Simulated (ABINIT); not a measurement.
Crystal: SiOs.

```
Os Si
1.0
     2.93779    0.00000    0.00000
     0.00000    2.93779    0.00000
     0.00000    0.00000    2.93779
Os Si
1 1
Cartesian
  0.0000 0.0000 0.0000
  1.4689 1.4689 1.4689
```

The cell comes from a database or a generator and needn't be the stable form of this composition.

- Program: ABINIT 10.8.3 (patched build)
- Task: single point
- Functional: PBE
- Potentials or basis: JTH PAW PBE v2.0
- Cutoff: 408 eV
- k mesh: 9 × 9 × 9
- Occupations: fermi-dirac, width 0.05 eV
- Spin: no spin polarisation

On this cell: pressure 6.6 GPa; largest force zero by symmetry; band gap on the k mesh none (metal or under the smearing width).

The same run follows on a disturbed copy (atoms moved at random, drawn with an rms of 0.05 Å):

```
Os Si
1.0
     2.93779    0.00000    0.00000
     0.00000    2.93779    0.00000
     0.00000    0.00000    2.93779
Os Si
1 1
Direct
  0.00350 0.98813 0.02408
  0.50439 0.48734 0.49858
```

Q: What changes?

A: The energy (extrapolated to zero smearing) moves by +8.1 meV/atom; pressure 7.2 GPa; largest force 0.438 eV/Å; band gap on the k mesh none (metal or under the smearing width).

Forces on the atoms (eV/Å):
```
Os   0.015 -0.014 -0.437
Si  -0.015  0.014  0.437
```

Stress tensor (GPa, compression positive):
```
 7.35  0.00 -0.06
 0.00  7.34  0.05
-0.06  0.05  7.00
```

Time and hardware: of two timed runs behind this (PBE single point; inputs of 2 atoms), the shorter took 8.9 s of wall time and the longer 37 s, on one thread of Intel Xeon 6975P-C (Granite Rapids). Launch command: `abinit run.abi > log 2>&1`. The hosts were shared, so the times are rough.
